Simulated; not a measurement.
Take a crystal in which Zn has been replaced by Fe on all its sites, with the cell rescaled by a rough guess (in some cases also distorted within its space group) and nothing relaxed:

```
Fe Rh
1.0
     2.95711    0.00000    0.00000
     0.00000    2.95711    0.00000
     0.00000    0.00000    2.95711
Fe Rh
1 1
Direct
  0.50000 0.50000 0.50000
  0.00000 0.00000 0.00000
```

Theory: DFT PBE, scalar-relativistic, plane waves, PAW.

Settings: cutoff 420 eV, Γ-centred mesh 14×14×14 on the computed 2-atom cell, Gaussian smearing of 0.10 eV; collinear spin from starting moments 3.39 1.09 μB.

Question: Will this cell want to expand or contract, and how hard?

Answer: The pressure is 11.5 GPa (positive in compression), so the cell would expand.

Question: Is it a metal on this mesh?

Answer: Yes, a band crosses the Fermi level.

Question: What is its energy against the elements in their standard states?

Answer: -0.011 eV/atom at this unrelaxed geometry, with the elements in the same functional.

Question: What moments result?

Answer: Fe1 3.15, Rh2 1.04 μB.

Only parallel moments were tried here.

Timing: 3 timed runs behind this took 2.7 to 27 s of wall time each, on 1 to 4 threads (processor not recorded). Of these: PBE single point, 27 s on one thread. Launch command of the longest: `dft run input.yaml --threads 1 --pin off --max-ram 1331MiB --backend cpu --events-out ev --progress --plain --runs-dir out`. The program was a development build.
